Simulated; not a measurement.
A 3-atom cell of MgBr2 started from a crystallographic database, relaxed with r2SCAN+rVV10 in a PAW code. It is trigonal, P-3m1 (No. 164); a = 3.827 Å, c = 6.270 Å in the conventional setting, 26.51 Å³ an atom. Around Mg lie 6 Br at 2.67 Å; around Br lie 3 Mg at 2.67 Å.

The axes x, y and z are those of this cell:
```yaml
crystal:
  lattice:
    - [3.82723, 0.00000, 0.00000]
    - [-1.91361, 3.31448, 0.00000]
    - [0.00000, 0.00000, 6.27047]
  atoms:
    - { symbol: Mg, position: [0.00000, 0.00000, 0.00000] }
    - { symbol: Br, position: [0.33333, 0.66667, 0.23920] }
    - { symbol: Br, position: [0.66667, 0.33333, 0.76080] }
```

Unstrained: The PBE gap is direct at Γ: 4.364 eV. With r2SCAN the gap is 5.204 eV and direct, at Γ. With HSE06 the gap is 5.585 eV and direct, at Γ. Meshes: PBE 12×12×4, r2SCAN 12×12×4, HSE06 6×6×4. Strains are changes of length per length. After each strain the atoms were relaxed again with r2SCAN+rVV10 within the symmetry that the strain leaves, so tilts or polar shifts that break it weren't tested; points keep the names that they have in the unstrained zone. Calculated for a static, non-magnetic cell.

(1) Apply uniaxial +3.71 % along z, other directions held. How far does the gap move, against the unstrained cell?

(2) Apply isotropic +3.73 % on every length. How far does the gap move, against the unstrained cell?

## Answers

(1) PBE: the gap goes from 4.364 to 4.498 eV (+0.134 eV); least and direct gap lie within 0.04 eV, so its kind isn't settled. r2SCAN: the gap goes from 5.204 to 5.331 eV (+0.127 eV); least and direct gap lie within 0.04 eV, so its kind isn't settled. HSE06: the gap goes from 5.585 to 5.721 eV (+0.136 eV); least and direct gap lie within 0.04 eV, so its kind isn't settled.

(2) PBE: the gap goes from 4.364 to 4.079 eV (-0.285 eV); least and direct gap lie within 0.04 eV, so its kind isn't settled. r2SCAN: the gap goes from 5.204 to 4.882 eV (-0.322 eV); least and direct gap lie within 0.04 eV, so its kind isn't settled. HSE06: the gap goes from 5.585 to 5.281 eV (-0.304 eV); least and direct gap lie within 0.04 eV, so its kind isn't settled.

Spin-orbit coupling is left out.

The meshes of the hybrids are coarse, so their gaps aren't converged to the digits shown.

Cost: 12 timed runs behind this (inputs of 3 atoms) took 1.8 to 76 s of wall time each (median 7.4 s), on 2 to 4 threads of Arm Neoverse N1 (where recorded). Among them: PBE band structure, 1.8 s on 2 threads; PBE single point (2 runs), 3 to 3.5 s each on 4 threads; r2SCAN single point (3 runs), 2.8 to 7.8 s each on 2 to 4 threads; r2SCAN+rVV10 relaxation, 16 s on 2 threads; HSE06 single point (3 runs), 32 to 76 s each on 2 to 4 threads. Launch command of the longest: `dft run input.yaml --threads 4 --pin off --max-ram 3686MiB --backend cpu --events-out ev --progress --plain --runs-dir out`. The times give a sense of scale, and aren't a controlled comparison. Some hosts were shared, and the program was a development build.
